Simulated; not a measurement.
# HgS (F-43m): a series of runs

Aim: see how the results for HgS move with the level of theory and the settings. Levels: revPBE+D3(BJ), revPBE+D4, PBEsol+D3(BJ). Tasks: relaxation of cell and atoms.

All numbers are computed with an electronic-structure code; they aren't measurements. Logs are shortened: lines on timing, memory, paths and dates and some standing lists are left out, and cuts for length are marked.

## Step 1: The crystal as given

It takes space group F-43m (No. 216, cubic). Conventional cell: a = 5.852 Å, b = 5.852 Å, c = 5.852 Å, α = 90.00°, β = 90.00°, γ = 90.00°. Around Hg (site symmetry -43m) lie 4 S at 2.53 Å. S (site symmetry -43m) has 4 Hg at 2.53 Å as nearest neighbours.

Measurements of this composition are mostly on another form, of space group No. 152.

## Step 2: Relaxation of cell and atoms, revPBE+D3(BJ)

Contents of input.yaml:

```yaml
crystal:
  lattice:
    - [0.0, 2.92585, 2.92585]
    - [2.92585, 0.0, 2.92585]
    - [2.92585, 2.92585, 0.0]
  atoms:
    - { symbol: Hg, position: [0.0, 0.0, 0.0] }
    - { symbol: S, position: [0.75, 0.75, 0.75] }
hamiltonian:
  xc: revpbe
  pseudopotentials: { kind: paw }
  dispersion: d3bj
kpoints:
  mp_grid: { grid: [8, 8, 8] }
scf:
  occupations: { method: fermi_dirac, width: 0.05 }
output:
  forces: true
  stress: true
relax:
  f_tol: 0.01
  max_steps: 40
  cell: { stress_tol: 0.05 }
```

Potentials or basis: built-in PAW.

Command:

```bash
$ dft run input.yaml --threads 2 --pin off --max-ram 5632MiB --backend cpu --events-out ev --progress --plain --runs-dir out
```

Standard output:

```text
Warning: RAYON_NUM_THREADS=2 ignored (pool sized by the plan → 2); use --threads N
Engine: dft, x86_64-unknown-linux-gnu
Pseudopotentials: kind: paw
Pseudopotential: Hg, paw, valence charge 20, recommended cutoff 420 eV (normal), Hg.paw
Pseudopotential: S, paw, valence charge 6, recommended cutoff 420 eV (normal), S.paw
Functional definition: revPBE
  parameter kappa = 1.245
  parameter beta = 0.06672455060314922
  exchange = pbe_x(kappa = kappa, mu = beta*pi^2/3)
  correlation = pbe_c(beta = beta)
Crystal: 2 atoms, lattice volume = 50.094 Å³
Basis set: ecut = 420 eV, 941 PW (Γ), exchange–correlation on 60×60×60 points (8 copies of the dense FFT grid, shifted against one another)
Bands: 17, of which v1, the nominal top of the filled ones, is band 13 counted from 1 (12 counted from 0)
Symmetry: 24 space group operations
Space group: F-43m (ITA 216), of the structure as read, at distance tolerance 3.7e-5 Å
k-points: 29 of 512 (time reversal used)
Non-local potential: Hg, projectors of the file, l = 0: 3, l = 1: 2, l = 2: 2, l = 3: 1
Non-local potential: S, projectors of the file, l = 0: 2, l = 1: 2, l = 2: 2
PAW form: soft (Blöchl's): semilocal exchange-correlation on the pseudo side does not see the compensation charge
PAW frozen core: Hg, regenerated for the run's functional, and the local potential with it (the file was generated under x = pbe(κ = 0.804, μ = 0.2195149727645171), c = pbe(β = 0.06672455060314922))
PAW frozen core: S, regenerated for the run's functional, and the local potential with it (the file was generated under x = pbe(κ = 0.804, μ = 0.2195149727645171), c = pbe(β = 0.06672455060314922))
PAW one-centre angular grid: Hg, 590 points (default); XC on 64 Gauss nodes
PAW one-centre angular grid: S, 110 points (default); XC on 64 Gauss nodes
Initial density: superposition of atomic densities (neutral atoms: chi_scale 0, normalization atom), corrected by the library's trained network
Initial wavefunctions: pseudopotential atomic-orbital guess
Functional: x = revpbe(κ = 1.245, μ = 0.2195149727645171), c = pbe(β = 0.06672455060314922)
SCF iter   1: F=—  HF=-14729.857114 eV  |F-HF|=—  |Δ(HF+E_count)|=         —  Δρ=2.13e-3  dr2=2.39e-3  ethr=1.77e-3  ⟨swp⟩=5.8  Hψ=2500  notcnv=0
preconditioner: auto → none  [insulator: Δε(μ)=0.859 eV  Ē_g=11.584 eV  σ=0.050 eV  W_gap=0.76  n_scr=14 (ndim 8)  ℏωp=22.3 eV  f_vac=0.120  D(μ)=0.06/eV (n_scr^D=0)  ε∞_Penn≈4.7]
SCF iter   2: F=—  HF=-14729.857289 eV  |F-HF|=—  |Δ(HF+E_count)|=   1.75e-4  Δρ=8.73e-4  dr2=2.90e-4  ethr=9.18e-6  ⟨swp⟩=2.1  Hψ=1037  notcnv=0
SCF iter   3: F=—  HF=-14729.857332 eV  |F-HF|=—  |Δ(HF+E_count)|=   4.35e-5  Δρ=3.69e-4  dr2=4.90e-5  ethr=1.12e-6  ⟨swp⟩=2.0  Hψ=754  notcnv=0
SCF iter   4: F=—  HF=-14729.857372 eV  |F-HF|=—  |Δ(HF+E_count)|=   3.99e-5  Δρ=1.45e-4  dr2=1.36e-5  ethr=1.88e-7  ⟨swp⟩=2.2  Hψ=709  notcnv=0
[... 15 lines left out ...]
SCF iter   5: F=-14729.861972 eV  HF=-14729.861971 eV  |F-HF|=3.93e-8  |Δ(HF+E_count)|=   1.40e-7  Δρ=6.66e-6  dr2=1.42e-8  ethr=7.69e-10  ⟨swp⟩=4.2  Hψ=1633  notcnv=0
SCF 2 converged in 5 iterations: F = -14729.861972 eV  dr2 = 1.42e-8
relax step   2: F+E_penalty+E_count = -14729.86197151 eV  Δ(F+E_penalty+E_count) = -4.592e-3 eV  max|allowed force component| = 1.018e-16 eV/Å  Δτ_max = 0.0000 Å  P = +0.026 GPa  Ω = 51.230 Å³  energy of the carried Pulay correction = -2.237e-4 eV  (5 SCF iters, dr2 threshold 2.00e-7 eV, accepted)
Initial wavefunctions: pseudopotential atomic-orbital guess (no wavefunctions were taken with the density)
iter 1 solved again at ethr=9.17e-8 eV; its pass at ethr=3.10e-3 eV (dr2=2.38e-5 eV) is discarded
SCF iter   1: F=—  HF=-14729.860596 eV  |F-HF|=—  |Δ(HF+E_count)|=         —  Δρ=2.56e-4  dr2=1.01e-6  ethr=9.17e-8  ⟨swp⟩=3.0  Hψ=3832  notcnv=0
preconditioner: auto → none  [insulator: Δε(μ)=0.837 eV  Ē_g=11.459 eV  σ=0.050 eV  W_gap=0.77  n_scr=14 (ndim 8)  ℏωp=22.0 eV  f_vac=0.137  D(μ)=0.07/eV (n_scr^D=0)  ε∞_Penn≈4.7]
SCF iter   2: F=—  HF=-14729.861784 eV  |F-HF|=—  |Δ(HF+E_count)|=   1.19e-3  Δρ=1.28e-4  dr2=2.73e-7  ethr=3.90e-9  ⟨swp⟩=2.1  Hψ=757  notcnv=0
SCF iter   3: F=—  HF=-14729.862147 eV  |F-HF|=—  |Δ(HF+E_count)|=   3.62e-4  Δρ=4.06e-5  dr2=4.17e-8  ethr=1.05e-9  ⟨swp⟩=2.0  Hψ=756  notcnv=0
SCF iter   4: F=—  HF=-14729.862186 eV  |F-HF|=—  |Δ(HF+E_count)|=   3.97e-5  Δρ=5.55e-6  dr2=6.03e-9  ethr=1.61e-10  ⟨swp⟩=2.0  Hψ=753  notcnv=0
SCF iter   5: F=—  HF=-14729.862187 eV  |F-HF|=—  |Δ(HF+E_count)|=   4.66e-7  Δρ=1.77e-6  dr2=1.08e-9  ethr=2.32e-11  ⟨swp⟩=2.2  Hψ=847  notcnv=0
SCF iter   6: F=—  HF=-14729.862187 eV  |F-HF|=—  |Δ(HF+E_count)|=   3.99e-8  Δρ=4.37e-7  dr2=1.18e-10  ethr=4.16e-12  ⟨swp⟩=2.0  Hψ=729  notcnv=0
SCF iter   7: F=-14729.862187 eV  HF=-14729.862187 eV  |F-HF|=2.36e-11  |Δ(HF+E_count)|=   1.62e-9  Δρ=6.03e-8  dr2=3.24e-12  ethr=1.00e-12  ⟨swp⟩=6.1  Hψ=2239  notcnv=0
SCF 3 converged in 7 iterations: F = -14729.862187 eV  dr2 = 3.24e-12
relax step   3: F+E_penalty+E_count = -14729.86218683 eV  Δ(F+E_penalty+E_count) = -2.153e-4 eV  max|allowed force component| = 7.691e-17 eV/Å  Δτ_max = 0.0000 Å  P = +0.023 GPa  Ω = 51.230 Å³  stress off target by 2.34e-2 GPa  SCF on the basis re-selected at this cell (its energy is not comparable with the rows above)  (7 SCF iters)
basis re-selected at this cell: Δ(F+E_penalty+E_count) = -2.153e-4 eV, ΔP = -0.002 GPa vs the last step (what re-selecting the basis moved, of the pressure what is left beyond the Pulay correction that the steps carried, after the strain that the cell walked since its last selection, with what the two solves' SCF thresholds leave and, on support functions, any second-order correction that the steps lacked; it is no measure of the basis error at this ecutwfc). This SCF's stress stands 2.34e-2 GPa from its target on what of the cell is left free (relax.cell.stress_tol is 5.00e-2 GPa) and its largest allowed force component is 7.69e-17 eV/Å (relax.f_tol is 1.00e-2 eV/Å): within both
SCF converged after 7 iterations
Free energy (F): -14729.862187 eV
Harris-Foulkes:  -14729.862187 eV  (|F-HF|=2.36e-11)
Internal energy: -14729.861548 eV  (E = F + TS)
E sigma→0 (E₀):  -14729.861868 eV
Entropy (-TS):   -0.000639 eV (-0.319 meV/atom)
Fermi energy:    8.111661 eV
--- Per-component energies (eV) ---
  E_band       = -497.561196
  E_kinetic    = 709.566262
  E_local      = -3462.026205  (includes V_loc(G=0)·N_el)
  E_nonlocal   = 100.772852
  E_hartree    = 1473.539604
  E_xc         = -317.346154
  E_vxc        = -348.855582  (∫ρ·V_xc dr)
  E_paw        = -10556.844885  (= ΣΔE_a)
  E_vpaw       = -444.098777  (= ΣTr[D̂ρ^β])
  E_aug_tail   = 0.000954  (compensation charges beyond the density's cutoff)
  E_ewald      = -2676.254135
  E_disp       = -1.200509  (pairwise vdW)
  E_core_change = -0.069333  (= ΣΔE_core)
  E_smearing   = -0.000639  (= −TS)
  E_closure    = 0.000000  (closes the sum)
  Σ components = -14729.862187   (vs F -14729.862187, Δ=0.00e0)
--- Forces (eV/Å), atoms counted from 1 ---
  atom   1  Hg    -0.00000000     0.00000000     0.00000000
  atom   2  S      0.00000000    -0.00000000    -0.00000000
  max |Σ_I F_I| component: 1.31e-16 eV/Å
--- Stress (GPa, compression-positive) ---
        0.023371      -0.000000       0.000000
        0.000000       0.023371       0.000000
        0.000000       0.000000       0.023371
  P = ⅓ Tr σ = 0.0234 GPa (0.234 kbar)
--- Relaxed structure (2 steps of the walk, 2 accepted, 1 SCFs on fresh bases) ---
  F+E_penalty+E_count = -14729.86218683 eV   max|allowed force component| = 7.691e-17 eV/Å   (the final SCF, on the basis selected at the relaxed cell)
  cell:  # Å, volume = 51.2303 Å³
    - [1.5031347497041992e-33, 2.9478059858008305, 2.9478059858008305]
    - [2.9478059858008305, 6.623983642764266e-33, 2.9478059858008305]
    - [2.9478059858008305, 2.9478059858008305, 7.464720028192038e-33]
  atoms:
    - { symbol: Hg, position: [7.405270903961721e-34, -9.709132962972035e-34, -7.844101772344637e-34] }
    - { symbol: S, position: [0.7500000000000001, 0.7500000000000001, 0.7500000000000001] }
```

Wall time 8.3 s (2 threads of Intel Xeon at 2.50GHz (Skylake/Cascade Lake), shared host); peak memory 0.36 GiB.

What came out:

- Free energy: -14729.8622 eV
- Relaxed volume: 25.62 Å³/atom
- Relaxed cell: a = 4.169 Å, b = 4.169 Å, c = 4.169 Å, α = 60.00°, β = 60.00°, γ = 60.00°
- Space group after relaxing (to 0.05 Å): F-43m (No. 216)
- Energy gained by relaxing: 2.4 meV/atom
- Ionic steps: 3
- Pressure after relaxing: 0.0 GPa

The path:
| step | energy change (eV) | largest force (eV/Å) | volume (Å³) |
| --- | --- | --- | --- |
| 1 | 0.0000 | 0.0000 | 50.09 |
| 2 | -0.0046 | 0.0000 | 51.23 |
| 3 | -0.0048 | 0.0000 | 51.23 |

Final structure:
```yaml
crystal:
  lattice:
    - [0.00000, 2.94781, 2.94781]
    - [2.94781, 0.00000, 2.94781]
    - [2.94781, 2.94781, 0.00000]
  atoms:
    - { symbol: Hg, position: [0.00000, 0.00000, 0.00000] }
    - { symbol: S, position: [0.75000, 0.75000, 0.75000] }
```

Caveat: the plane-wave basis is chosen anew once the cell has moved, so the energies of steps on either side of that aren't comparable; the PAW data sets come from PBE, with cores solved anew for the run's functional, which leaves a small shift of forces and pressure.

## Step 3: Relaxation of cell and atoms, revPBE+D4

input.yaml: that of step 2 with these lines changed.

```diff
@@ -11,3 +11,3 @@
   pseudopotentials: { kind: paw }
-  dispersion: d3bj
+  dispersion: d4
 kpoints:
@@ -19,2 +19,6 @@
   stress: true
+  write_density: true
+  write_potential: true
+  elf: true
+  volumetric_format: npy
 relax:
```

Potentials or basis: built-in PAW.

Command:

```bash
$ dft run input.yaml --threads 2 --pin off --max-ram 5632MiB --backend cpu --events-out ev --progress --plain --runs-dir out
```

Standard output:

```text
Warning: RAYON_NUM_THREADS=2 ignored (pool sized by the plan → 2); use --threads N
Engine: dft, x86_64-unknown-linux-gnu
Pseudopotentials: kind: paw
Pseudopotential: Hg, paw, valence charge 20, recommended cutoff 420 eV (normal), Hg.paw
Pseudopotential: S, paw, valence charge 6, recommended cutoff 420 eV (normal), S.paw
Functional definition: revPBE
  parameter kappa = 1.245
  parameter beta = 0.06672455060314922
  exchange = pbe_x(kappa = kappa, mu = beta*pi^2/3)
  correlation = pbe_c(beta = beta)
Crystal: 2 atoms, lattice volume = 50.094 Å³
Basis set: ecut = 420 eV, 941 PW (Γ), exchange–correlation on 60×60×60 points (8 copies of the dense FFT grid, shifted against one another)
Bands: 17, of which v1, the nominal top of the filled ones, is band 13 counted from 1 (12 counted from 0)
Symmetry: 24 space group operations
Space group: F-43m (ITA 216), of the structure as read, at distance tolerance 3.7e-5 Å
k-points: 29 of 512 (time reversal used)
Non-local potential: Hg, projectors of the file, l = 0: 3, l = 1: 2, l = 2: 2, l = 3: 1
Non-local potential: S, projectors of the file, l = 0: 2, l = 1: 2, l = 2: 2
PAW form: soft (Blöchl's): semilocal exchange-correlation on the pseudo side does not see the compensation charge
PAW frozen core: Hg, regenerated for the run's functional, and the local potential with it (the file was generated under x = pbe(κ = 0.804, μ = 0.2195149727645171), c = pbe(β = 0.06672455060314922))
PAW frozen core: S, regenerated for the run's functional, and the local potential with it (the file was generated under x = pbe(κ = 0.804, μ = 0.2195149727645171), c = pbe(β = 0.06672455060314922))
PAW one-centre angular grid: Hg, 590 points (default); XC on 64 Gauss nodes
PAW one-centre angular grid: S, 110 points (default); XC on 64 Gauss nodes
Initial density: superposition of atomic densities (neutral atoms: chi_scale 0, normalization atom), corrected by the library's trained network
Initial wavefunctions: pseudopotential atomic-orbital guess
Functional: x = revpbe(κ = 1.245, μ = 0.2195149727645171), c = pbe(β = 0.06672455060314922)
SCF iter   1: F=—  HF=-14729.768188 eV  |F-HF|=—  |Δ(HF+E_count)|=         —  Δρ=2.13e-3  dr2=2.39e-3  ethr=1.77e-3  ⟨swp⟩=5.8  Hψ=2500  notcnv=0
preconditioner: auto → none  [insulator: Δε(μ)=0.859 eV  Ē_g=11.584 eV  σ=0.050 eV  W_gap=0.76  n_scr=14 (ndim 8)  ℏωp=22.3 eV  f_vac=0.120  D(μ)=0.06/eV (n_scr^D=0)  ε∞_Penn≈4.7]
SCF iter   2: F=—  HF=-14729.768363 eV  |F-HF|=—  |Δ(HF+E_count)|=   1.75e-4  Δρ=8.73e-4  dr2=2.90e-4  ethr=9.18e-6  ⟨swp⟩=2.1  Hψ=1037  notcnv=0
SCF iter   3: F=—  HF=-14729.768406 eV  |F-HF|=—  |Δ(HF+E_count)|=   4.35e-5  Δρ=3.69e-4  dr2=4.90e-5  ethr=1.12e-6  ⟨swp⟩=2.0  Hψ=754  notcnv=0
[... 32 lines left out ...]
SCF converged after 7 iterations
Free energy (F): -14729.776478 eV
Harris-Foulkes:  -14729.776478 eV  (|F-HF|=1.46e-11)
Internal energy: -14729.775834 eV  (E = F + TS)
E sigma→0 (E₀):  -14729.776156 eV
Entropy (-TS):   -0.000644 eV (-0.322 meV/atom)
Fermi energy:    8.008018 eV
--- Per-component energies (eV) ---
  E_band       = -499.557868
  E_kinetic    = 709.381741
  E_local      = -3471.535770  (includes V_loc(G=0)·N_el)
  E_nonlocal   = 100.797737
  E_hartree    = 1477.328485
  E_xc         = -317.262949
  E_vxc        = -348.737737  (∫ρ·V_xc dr)
  E_paw        = -10556.854540  (= ΣΔE_a)
  E_vpaw       = -444.121694  (= ΣTr[D̂ρ^β])
  E_aug_tail   = 0.000951  (compensation charges beyond the density's cutoff)
  E_ewald      = -2670.455974
  E_disp       = -1.106184  (pairwise vdW)
  E_core_change = -0.069333  (= ΣΔE_core)
  E_smearing   = -0.000644  (= −TS)
  E_closure    = 0.000000  (closes the sum)
  Σ components = -14729.776478   (vs F -14729.776478, Δ=0.00e0)
--- Forces (eV/Å), atoms counted from 1 ---
  atom   1  Hg    -0.00000000     0.00000000     0.00000000
  atom   2  S     -0.00000000    -0.00000000    -0.00000000
  max |Σ_I F_I| component: 1.26e-16 eV/Å
--- Stress (GPa, compression-positive) ---
        0.039118       0.000000       0.000000
        0.000000       0.039118       0.000000
        0.000000       0.000000       0.039118
  P = ⅓ Tr σ = 0.0391 GPa (0.391 kbar)
--- Band table (eV; the first three rows and the last of 29) ---
  k-point 0: bands = ["-106.1175", "-54.6192", "-54.6192", "-54.6192", "-5.1015", "1.0277", "1.0277", "1.0277", "1.8797", "1.8797", "7.5670", "7.9471", "7.9471", "7.9471", "14.0466", "14.0466", "14.0466"]
  k-point 1: bands = ["-106.1175", "-54.6193", "-54.6192", "-54.6192", "-5.0307", "1.0586", "1.0626", "1.0626", "1.8776", "1.8776", "6.4998", "7.8045", "7.8045", "8.7782", "13.6898", "14.2436", "14.2436"]
  k-point 2: bands = ["-106.1175", "-54.6196", "-54.6193", "-54.6193", "-4.8553", "1.1399", "1.1399", "1.2157", "1.8863", "1.8863", "5.0893", "7.4752", "7.4752", "9.4043", "13.6692", "14.6052", "14.6052"]
  k-point 28: bands = ["-106.1175", "-54.6198", "-54.6197", "-54.6196", "-4.4304", "1.3593", "1.4871", "1.7797", "1.8251", "2.6021", "2.9745", "5.3144", "5.7481", "11.7117", "13.3949", "14.7754", "16.0320"]
--- Relaxed structure (2 steps of the walk, 2 accepted, 1 SCFs on fresh bases) ---
  F+E_penalty+E_count = -14729.77647794 eV   max|allowed force component| = 7.748e-17 eV/Å   (the final SCF, on the basis selected at the relaxed cell)
  cell:  # Å, volume = 51.5647 Å³
    - [2.1910099741451035e-33, 2.9542063363071227, 2.9542063363071227]
    - [2.9542063363071227, 5.7068166768430604e-33, 2.9542063363071227]
    - [2.9542063363071227, 2.9542063363071227, 4.6877422702639425e-33]
  atoms:
    - { symbol: Hg, position: [5.649947430430054e-34, -9.050886660397658e-34, -6.747024601387345e-34] }
    - { symbol: S, position: [0.75, 0.75, 0.75] }
```

v_z.tsv:

```text
# z_ang	v_es[eV]	v_tot[eV]
# format = dft-planar-average/11
# xc	revpbe
# density_cutoff_ev	1680
# datasets	Hg=:simpson_from_first_knot:soft:shift=291664	S=:simpson_from_first_knot:soft:shift=322589
# lattice	0.000000000	2.954206336	2.954206336
# lattice	2.954206336	0.000000000	2.954206336
# lattice	2.954206336	2.954206336	0.000000000
# sites	2
# site	80	-0.000000000	-0.000000000	-0.000000000
# site	16	4.431309504	4.431309504	4.431309504
0.000000	7.769102e-1	-1.113279e1
0.139263	1.444660e0	-1.004673e1
0.278525	2.165450e0	-8.789489e0
0.417788	3.044411e0	-7.265330e0
0.557050	4.137182e0	-5.435330e0
0.696313	5.452492e0	-3.325549e0
[... 22 lines left out ...]
3.899353	-6.251954e-1	-1.292535e1
4.038616	6.633715e-2	-1.211686e1
```

Run time: 9.4 s. Hardware: 2 threads of Intel Xeon at 2.50GHz (Skylake/Cascade Lake), shared host; peak memory 0.37 GiB.

What came out:

| Item | Value |
| --- | --- |
| Free energy | -14729.7765 eV |
| Relaxed volume | 25.78 Å³/atom |
| Relaxed cell | a = 4.178 Å, b = 4.178 Å, c = 4.178 Å, α = 60.00°, β = 60.00°, γ = 60.00° |
| Space group after relaxing (to 0.05 Å) | F-43m (No. 216) |
| Energy gained by relaxing | 4.0 meV/atom |
| Ionic steps | 3 |
| Pressure after relaxing | 0.0 GPa |
| Band gap on the k mesh | none (metal or under the smearing width) |

The path:
| step | energy change (eV) | largest force (eV/Å) | volume (Å³) |
| --- | --- | --- | --- |
| 1 | 0.0000 | 0.0000 | 50.09 |
| 2 | -0.0078 | 0.0000 | 51.56 |
| 3 | -0.0080 | 0.0000 | 51.56 |

Final structure:
```cif
data_structure
_symmetry_space_group_name_H-M 'P 1'
_symmetry_Int_Tables_number 1
_cell_length_a 4.1779
_cell_length_b 4.1779
_cell_length_c 4.1779
_cell_angle_alpha 60.000
_cell_angle_beta 60.000
_cell_angle_gamma 60.000
_cell_volume 51.56
loop_
_atom_site_label
_atom_site_type_symbol
_atom_site_fract_x
_atom_site_fract_y
_atom_site_fract_z
_atom_site_occupancy
Hg1 Hg 0.00000 0.00000 0.00000 1
S1 S 0.75000 0.75000 0.75000 1
```

Caveat: the plane-wave basis is chosen anew once the cell has moved, so the energies of steps on either side of that aren't comparable; pairwise dispersion overbinds metals, which lowers pressure and volume; the PAW data sets come from PBE, with cores solved anew for the run's functional, which leaves a small shift of forces and pressure.

## Step 4: Relaxation of cell and atoms, PBEsol+D3(BJ)

input.yaml: that of step 3 with these lines changed.

```diff
@@ -9,5 +9,5 @@
 hamiltonian:
-  xc: revpbe
+  xc: pbesol
   pseudopotentials: { kind: paw }
-  dispersion: d4
+  dispersion: d3bj
 kpoints:
@@ -19,6 +19,2 @@
   stress: true
-  write_density: true
-  write_potential: true
-  elf: true
-  volumetric_format: npy
 relax:
```

Command:

```bash
$ dft run input.yaml --threads 2 --pin off --max-ram 5632MiB --backend cpu --events-out ev --progress --plain --runs-dir out
```

It took 9.2 s on 2 threads of Intel Xeon at 2.50GHz (Skylake/Cascade Lake), shared host; peak memory 0.36 GiB.

The run converged. Its results:

```yaml
Free_energy: -14553.8537 eV
Relaxed_volume: 24.63 Å³/atom
Relaxed_cell: a = 4.115 Å, b = 4.115 Å, c = 4.115 Å, α = 60.00°, β = 60.00°, γ = 60.00°
Space_group_after_relaxing_to_0.05_Å: F-43m (No. 216)
Energy_gained_by_relaxing: 1.4 meV/atom
Ionic_steps: 4
Pressure_after_relaxing: 0.0 GPa
```

The path:
| step | energy change (eV) | largest force (eV/Å) | volume (Å³) |
| --- | --- | --- | --- |
| 1 | 0.0000 | 0.0000 | 50.09 |
| 2 | -0.0030 | 0.0000 | 49.21 |
| 3 | -0.0030 | 0.0000 | 49.25 |
| 4 | -0.0028 | 0.0000 | 49.25 |

Final structure:
```xyz
2
Lattice="0.0000 2.9094 2.9094 2.9094 0.0000 2.9094 2.9094 2.9094 0.0000" Properties=species:S:1:pos:R:3 pbc="T T T"
Hg    0.0000    0.0000    0.0000
S     4.3641    4.3641    4.3641
```

Caveat: the plane-wave basis is chosen anew once the cell has moved, so the energies of steps on either side of that aren't comparable; the PAW data sets come from PBE, with cores solved anew for the run's functional, which leaves a small shift of forces and pressure. Spin-orbit coupling is left out, which matters for the levels of Hg.

## Step 5: Summary

| level | pressure (GPa) | relaxed volume (Å³/atom) |
| --- | --- | --- |
| revPBE+D3(BJ) | 0.0 | 25.62 |
| revPBE+D4 | 0.0 | 25.78 |
| PBEsol+D3(BJ) | 0.0 | 24.63 |

Alike in all rows: task relaxation of cell and atoms; potentials or basis built-in PAW; no spin polarisation; cell relaxed; k mesh 8 × 8 × 8; cutoff (eV) 420; smearing fermi-dirac 0.05 eV.

Caveats: the plane-wave basis is chosen anew once the cell has moved, so the energies of steps on either side of that aren't comparable; the PAW data sets come from PBE, with cores solved anew for the run's functional, which leaves a small shift of forces and pressure; pairwise dispersion overbinds metals, which lowers pressure and volume (some runs).

Absolute energies hang on the potentials; compare differences alone.
